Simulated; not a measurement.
## NiSe (Sederholmite) under changes of volume

One of the cells (15.545 Å³/atom); the others are scaled copies at fixed shape and fractional positions:

```
Se Ni
1.0
     3.66130    0.00000    0.00000
    -1.83065    3.17078    0.00000
     0.00000    0.00000    5.35620
Se Ni
2 2
Direct
  0.66667 0.33333 0.75000
  0.33333 0.66667 0.25000
  0.00000 0.00000 0.50000
  0.00000 0.00000 0.00000
```

```yaml
Program: an electronic-structure code
Functional: PBE
Potentials_or_basis: PseudoDojo standard (PBE files)
Cutoff: 1333 eV
Density_cutoff: 5333 eV
k_mesh: 8 × 8 × 5
Occupations: fermi-dirac, width 0.05 eV
Spin: collinear spin, ferromagnetic start
Starting_moments: "[0.0, 0.0, 1.0, 1.0] μB"
```

```csv
volume (Å³/atom),energy over the lowest point (meV/atom),pressure (GPa)
14.613,21.70,8.1
14.923,?,?
15.234,1.94,2.3
15.545,0.00,-0.2
15.856,2.58,-2.4
16.167,9.18,-4.3
16.478,19.36,-6.1
```

What does the run at 14.923 Å³/atom give?

Energy over the lowest point 8.97 meV/atom; pressure 5.0 GPa.

Worked out: A Birch-Murnaghan fit of order 3 (a polynomial in V^(-2/3)) to the other rows has its minimum at 15.52 Å³/atom with B0 = V·E''(V) = 117 GPa and B' = 4.9 at fixed shape and positions, which overstates the stiffness. It gives 8.98 meV/atom at 14.923 Å³/atom, against the run's 8.97, and -dE/dV = 5.0 GPa, against 5.0.

Energies are extrapolated to zero smearing.

Caveats: the starting moments weren't kept.

Cost: 7 timed runs behind this (PBE single point; inputs of 4 atoms) took 24 to 38 s of wall time each (median 27 s), on 2 threads of Arm Neoverse V1. Launch command: `dft run input.yaml --threads 2 --pin off --max-ram 5120MiB --backend cpu --events-out ev --progress --plain --runs-dir out`. The hosts were shared with other jobs. The program was a development build.
